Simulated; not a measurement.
Convergence notes, G0W0 on LiHF2 (R-3m)

LiHF2 (R-3m) from a database of computed structures, relaxed with r2SCAN+rVV10; one-shot G0W0 without spin-orbit coupling. The values are computed, spin-unpolarised, and not measurements.

```
Li H F
1.0
     2.52912   -1.46762   -0.25696
     2.52912    1.46762   -0.25696
    -2.92720    0.00000    4.68458
Li H F
1 1 2
Direct
  0.00000 0.00000 0.00000
  0.00000 0.00000 0.50000
  0.17340 0.17340 0.75979
  0.82660 0.82660 0.24021
```

Gaps are read over the mesh points alone. G0W0 values are finite-basis, finite-mesh values.

| start | potentials | frequency model | mesh | empty bands | screening cutoff (eV) | Kohn-Sham gap (eV) | G0W0 gap (eV) | rough cost |
| --- | --- | --- | --- | --- | --- | --- | --- | --- |
| r2SCAN | PAW | contour deformation | 6×6×4 | 52 | 80 | 9.23 | 13.04 | 4 core-minutes |
| r2SCAN | PAW | contour deformation | 6×6×4 | 122 | 140 | 9.23 | 13.16 | 11 core-minutes |
| r2SCAN | PAW | contour deformation | 6×6×4 | 225 | 210 | 9.23 | 13.33 | 40 core-minutes |
| HSE06 | PAW | contour deformation | 6×6×4 | 122 | 140 | 10.76 | 13.66 | 15 core-minutes |
| LDA | PAW | contour deformation | 6×6×4 | 122 | 140 | 8.09 | 12.68 | 10 core-minutes |
| PBE | PAW | contour deformation | 6×6×4 | 122 | 140 | 8.46 | 12.76 | 10 core-minutes |
| r2SCAN | PAW | Godby-Needs pole | 6×6×4 | 122 | 140 | 9.23 | 13.14 | 14 core-minutes |
| r2SCAN | PAW | contour deformation | 8×8×4 | 52 | 80 | 9.23 | 13.03 | 11 core-minutes |
| r2SCAN | norm-conserving | contour deformation | 6×6×4 | 122 | 140 | 9.25 | 13.19 | 25 core-minutes |

G0W0 moves the gap on the mesh from 9.23 eV (r2SCAN) to 13.33 eV (A to Γ). Renormalisation factors Z lie between 0.83 and 0.91.

Raising bands and cutoff together moves the gap by +0.12 eV (80 to 140 eV), then +0.17 eV (140 to 210 eV); the last step is still large, so the basis limit isn't reached. Starting from HSE06 (10.76 eV against r2SCAN's 9.23 eV) gives 13.66 eV, +0.50 eV from G0W0@r2SCAN at the same screening cutoff. Starting from LDA (8.09 eV against r2SCAN's 9.23 eV) gives 12.68 eV, -0.48 eV from G0W0@r2SCAN at the same screening cutoff. Starting from PBE (8.46 eV against r2SCAN's 9.23 eV) gives 12.76 eV, -0.40 eV from G0W0@r2SCAN at the same screening cutoff. The Godby-Needs plasmon pole differs from contour deformation by -0.02 eV. An 8×8×4 mesh in place of 6×6×4 changes the opening over r2SCAN by -0.01 eV (the gap on the mesh by -0.01 eV). Norm-conserving potentials (wave cutoff 1250 eV against 500 eV) shift the quasiparticle gap by +0.03 eV and the r2SCAN gap by +0.02 eV. r2SCAN runs take a wave cutoff of 500 eV.

Hardware used for the timed runs behind this: 2 threads of Arm Neoverse N1. The hosts were shared with other jobs. The program was a development build.
